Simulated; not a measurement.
Notes on RbCuO

```
CELL_PARAMETERS angstrom
-4.79536 4.79536 2.92115
4.79536 -4.79536 2.92115
4.79536 4.79536 -2.92115
ATOMIC_POSITIONS crystal
Cu 0.13540 0.13540 0.27080
Cu 0.13540 0.86460 0.00000
Cu 0.86460 0.86460 0.72920
Cu 0.86460 0.13540 0.00000
Rb 0.19230 0.50000 0.69230
Rb 0.50000 0.80770 0.30770
Rb 0.80770 0.50000 0.30770
Rb 0.50000 0.19230 0.69230
O 0.00000 0.26970 0.26970
O 0.26970 0.00000 0.26970
O 0.00000 0.73030 0.73030
O 0.73030 0.00000 0.73030
```

The numbers come from plane-wave PAW DFT: PBE, with U = 6.34 eV and J = 0.72 eV on Cu d (all-electron-ortho-atomic projectors), collinear spin, 420 eV, 4×4×4 Γ-centred k points, fermi-dirac occupations (width 0.1 eV). Nothing was relaxed.

The state carries no moments; the state need not be the lowest.

**Forces.** The largest is on O10 (and as large on other atoms): 0.97 eV/Å, components (0.00, 0.97, 0.00). It makes 135° with the line to a nearest neighbour, Cu1 at 1.83 Å, pointing away from it.
**Contacts.** Cu–O at 1.83 Å: least valence density 0.88 e/Å³ and ELF 0.25 there. Rb–O at 2.88 Å: least valence density 0.11 e/Å³ and ELF 0.05 there, a closed-shell (ionic or weak) contact. Both are smooth PAW fields, read partly inside the augmentation spheres.
**Stress.** The pressure is 2.1 GPa (compression positive), so with the atoms held at these fractions the cell would first expand; the forces are large, so a full relaxation may end otherwise. The principal stresses 0.2, 3.0, 3.0 GPa differ, so its shape would change too.
**Electronic structure.** The gap is 1.55 eV, direct at the points sampled.

Origin: a database entry at a rescaled volume. Caveats: the input typed no starting moments.

The run behind this (12 atoms in its input) took 47 s (wall time) on 2 threads (processor not recorded). The program was a development build.
